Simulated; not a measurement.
## Sensitivity of the gradients in Sr₂B₅H₃O₁₁ to the input

Cell: an entry of the Crystallography Open Database (COD), ions relaxed with PBE at fixed cell.

Space group C2 (No. 5); a = 10.2342, b = 8.0240, c = 6.3898 Å, β = 127.88°.

| site | Wyckoff | site symmetry | x | y | z |
| --- | --- | --- | --- | --- | --- |
| Sr | 4c | 1 | 0.2032 | 0.0307 | 0.9138 |
| B3 | 4c | 1 | 0.4267 | 0.7479 | 0.7452 |
| B5 | 2b | 2 | 0.5000 | 0.9165 | 0.5000 |
| B6 | 4c | 1 | 0.2666 | 0.0000 | 0.5075 |
| H8 | 2a | 2 | 0.5000 | 0.2573 | 0.0000 |
| H9 | 4c | 1 | 0.4834 | 0.2227 | 0.7127 |
| O11 | 4c | 1 | 0.1443 | 0.1066 | 0.4528 |
| O13 | 4c | 1 | 0.2975 | 0.8702 | 0.6732 |
| O15 | 2a | 2 | 0.5000 | 0.6692 | 0.0000 |
| O16 | 4c | 1 | 0.5680 | 0.2560 | 0.8963 |
| O18 | 4c | 1 | 0.5541 | 0.8239 | 0.7378 |
| O20 | 4c | 1 | 0.3563 | 0.0267 | 0.4164 |

One atom of each set is listed; the run and its k-mesh use a cell of 21 atoms with edges of 6.50, 6.50, 6.39 Å.

Reference run. All values are calculated (DFT, PBE, plane waves and PAW, scalar-relativistic, 420 eV cutoff, Γ-centred 4×4×4 k-points, Fermi–Dirac smearing 0.02 eV), not measured.

(1) The input is changed as follows: `hamiltonian.xc`: pbe → revpbe; `scf.lower_state_search`: not typed → off. What happens to V_zz (10²¹ V/m²) and η?

Results:

(1) 

```json
{"site": "Sr", "V_zz reference": "-3.95", "η reference": "0.32", "V_zz changed": "-3.89", "η changed": "0.33"}
{"site": "B3", "V_zz reference": "-0.38", "η reference": "0.99", "V_zz changed": "-0.38", "η changed": "0.99"}
{"site": "B5", "V_zz reference": "-0.57", "η reference": "0.32", "V_zz changed": "-0.57", "η changed": "0.32"}
{"site": "B6", "V_zz reference": "2.37", "η reference": "0.11", "V_zz changed": "2.37", "η changed": "0.11"}
{"site": "H8", "V_zz reference": "-0.28", "η reference": "0.93", "V_zz changed": "-0.27", "η changed": "0.77"}
{"site": "H9", "V_zz reference": "4.07", "η reference": "0.05", "V_zz changed": "4.07", "η changed": "0.05"}
{"site": "O11", "V_zz reference": "7.98", "η reference": "0.08", "V_zz changed": "8.08", "η changed": "0.09"}
{"site": "O13", "V_zz reference": "7.63", "η reference": "0.24", "V_zz changed": "7.73", "η changed": "0.25"}
{"site": "O15", "V_zz reference": "9.67", "η reference": "0.38", "V_zz changed": "9.77", "η changed": "0.37"}
{"site": "O16", "V_zz reference": "11.75", "η reference": "0.55", "V_zz changed": "11.97", "η changed": "0.55"}
{"site": "O18", "V_zz reference": "8.62", "η reference": "0.76", "V_zz changed": "8.71", "η changed": "0.76"}
{"site": "O20", "V_zz reference": "8.11", "η reference": "0.12", "V_zz changed": "8.21", "η changed": "0.12"}
```

The largest change of V_zz is on O16, from 11.75 to 11.97. In per cent, |V_zz| changes by -1 on Sr, 0 on B, 0 on H, +1 to +2 on O (all sites that start above 0.5). Where |V_zz| stays above 0.1, η moves most on H8, from 0.93 to 0.77.

On the reference run: Without spin–orbit coupling (the program notes it for Sr) the gradients can shift by some per cent, and by up to a factor of two, as the program warns. The entry's hydrogen positions were far off; the other atoms hardly move on relaxation.

Cost: of two timed runs behind this (inputs of 21 atoms), the shorter needed 61 s of wall time and the longer 6.3 min, on one thread of AMD EPYC 7R43 (Zen 3). Launch command: `dft run input.yaml --threads 1 --pin off --max-ram 3072MiB --backend cpu --events-out ev --progress --plain --runs-dir out`. The hosts were shared with other jobs. The program was a development build.
